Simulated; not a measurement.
## Relaxing AgPd

Level of theory: DFT PBE, scalar-relativistic, plane waves, PAW.

The start is a database structure of AgPd, space group R-3m (No. 166).

Input of the last, converged step (default PAW datasets):

```yaml
crystal:
  lattice:
    - [1.4119428162, 0.815185565, 4.6343553347]
    - [-1.4119428162, 0.815185565, 4.6343553347]
    - [0.0, -1.6303711301, 4.6343553347]
  atoms:
    - { symbol: Ag, position: [0.0, 0.0, 0.0] }
    - { symbol: Pd, position: [0.5, 0.5, 0.5] }
basis:
  ecutwfc: 420
kpoints:
  mp_grid: { grid: [24, 24, 24] }
hamiltonian:
  xc: pbe
scf:
  occupations: { method: gaussian, width: 0.1 }
output:
  forces: true
  stress: true
  eigenvalues: true
relax:
  adjacent_minimum: "off"
  f_tol: 0.01
  max_steps: 80
  cell: { stress_tol: 0.05 }
```

Launched as:

```bash
dft run input.yaml --threads 1 --pin off --max-ram 2560MiB --backend cpu --events-out ev --progress --plain --runs-dir out
```

Time: 3.6 min on 1 thread of Arm Neoverse V2 (shared host), peak memory 1 GiB.

The program printed at the end:

```
SCF converged after 6 iterations
Free energy (F): -14563.527904 eV
Harris-Foulkes:  -14563.527904 eV  (|F-HF|=3.64e-12)
Internal energy: -14563.522837 eV  (E = F + TS)
E sigma→0 (E₀):  -14563.525371 eV
Entropy (-TS):   -0.005067 eV (-2.533 meV/atom)
Fermi energy:    17.435311 eV
--- Per-component energies (eV) ---
  E_band       = -394.982828
  E_kinetic    = 1041.061554
  E_local      = -4040.812571  (includes V_loc(G=0)·N_el)
  E_nonlocal   = 297.715362
  E_hartree    = 1747.349839
  E_xc         = -353.283251
  E_vxc        = -446.160170  (∫ρ·V_xc dr)
  E_paw        = -7652.635595  (= ΣΔE_a)
  E_vpaw       = -741.487209  (= ΣTr[D̂ρ^β])
  E_aug_tail   = 0.000541  (compensation charges beyond the density's cutoff)
  E_ewald      = -5602.918716
  E_smearing   = -0.005067  (= −TS)
  E_closure    = 0.000000  (closes the sum)
  Σ components = -14563.527904   (vs F -14563.527904, Δ=0.00e0)
--- Forces (eV/Å), atoms counted from 1 ---
  atom   1  Ag     0.00000000     0.00000000     0.00000000
  atom   2  Pd     0.00000000     0.00000000     0.00000000
  max |Σ_I F_I| component: 8.41e-29 eV/Å
--- Stress (GPa, compression-positive) ---
        0.003399       0.000000       0.000000
        0.000000       0.003399       0.000000
        0.000000       0.000000      -0.024949
  P = ⅓ Tr σ = -0.0061 GPa (-0.061 kbar)
--- Relaxed structure (4 steps of the walk, 4 accepted, 1 SCFs on fresh bases) ---
  F+E_penalty+E_count = -14563.52790383 eV   max|allowed force component| = 5.890e-29 eV/Å   (the final SCF, on the basis selected at the relaxed cell)
  cell:  # Å, volume = 32.8209 Å³
    - [1.424676, 0.822537, 4.667963]
    - [-1.424676, 0.822537, 4.667963]
    - [0.000000, -1.645074, 4.667963]
  atoms:
    - { symbol: Ag, position: [0.000000, 0.000000, 0.000000] }
    - { symbol: Pd, position: [0.500000, 0.500000, 0.5] }
```

Absolute energies hang on the potentials; compare differences alone.

The result has space group R-3m (No. 166). Around Ag lie 6 Ag at 2.85 Å and 6 Pd at 2.86 Å; Pd has 6 Pd at 2.85 Å and 6 Ag at 2.86 Å.

Against the elements it lies at -0.06 eV/atom. The zero of energy is the elements' standard structures at the same level; no fitted shifts are applied.

For metals, differences of a few meV/atom aren't resolved.

A structure relaxed within its symmetry needn't be a true minimum.